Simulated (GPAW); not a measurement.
The system is GaN.

```
Ga N
1.0
     3.18000    0.00000    0.00000
    -1.59000    2.75396    0.00000
     0.00000    0.00000    5.16600
Ga N
2 2
Direct
  0.66667 0.33333 0.50000
  0.33333 0.66667 0.00000
  0.66667 0.33333 0.87500
  0.33333 0.66667 0.37500
```

| Item | Value |
| --- | --- |
| Program | GPAW 26.7.0 |
| Task | relaxation of cell and atoms |
| Functional | PBEsol |
| Dispersion | D4 |
| Potentials or basis | PAW data sets generated in the run's folder for this functional |
| Cutoff | 800 eV |
| Basis | pw |
| k mesh | 7 × 7 × 4 |
| Occupations | fermi-dirac, width 0.05 eV |
| Spin | no spin polarisation |

At the start: pressure 6.0 GPa; volume 11.31 Å³/atom.

Q: How do energy, volume and symmetry change on relaxing?

A: Over 6 steps the energy falls by 7.4 meV/atom and the volume is 11.62 Å³/atom (+2.8 %); space group P6_3mc (No. 186, to 0.05 Å).

Step by step:
| step | energy change (eV) | largest force (eV/Å) | pressure (GPa) | volume (Å³) |
| --- | --- | --- | --- | --- |
| 1 | 0.0000 | 0.1784 | 6.04 | 45.24 |
| 2 | -0.0096 | 0.0856 | 4.96 | 45.45 |
| 3 | -0.0269 | 0.1024 | 1.23 | 46.22 |
| 4 | -0.0287 | 0.0812 | 0.46 | 46.38 |
| 5 | -0.0297 | 0.0236 | -0.06 | 46.50 |
| 6 | -0.0297 | 0.0028 | -0.04 | 46.49 |

Final structure:
```cif
data_structure
_symmetry_space_group_name_H-M 'P 1'
_symmetry_Int_Tables_number 1
_cell_length_a 3.2081
_cell_length_b 3.2081
_cell_length_c 5.2162
_cell_angle_alpha 90.000
_cell_angle_beta 90.000
_cell_angle_gamma 120.000
_cell_volume 46.49
loop_
_atom_site_label
_atom_site_type_symbol
_atom_site_fract_x
_atom_site_fract_y
_atom_site_fract_z
_atom_site_occupancy
Ga1 Ga 0.66667 0.33333 0.49897 1
Ga2 Ga 0.33333 0.66667 0.99897 1
N1 N 0.66667 0.33333 0.87602 1
N2 N 0.33333 0.66667 0.37602 1
```

Caveat: the data sets keep Ga 3d, Li 1s and Be 1s frozen, and some such compounds lay over 1.5 % in volume off other programs; the real-space grid changes only in steps as the cell moves.

Time and hardware: the PBEsol+D4 cell relaxation behind this (4 atoms in its input) took 2.7 min (wall time) on one thread of Arm Neoverse V2. The host was shared, so the time is rough.
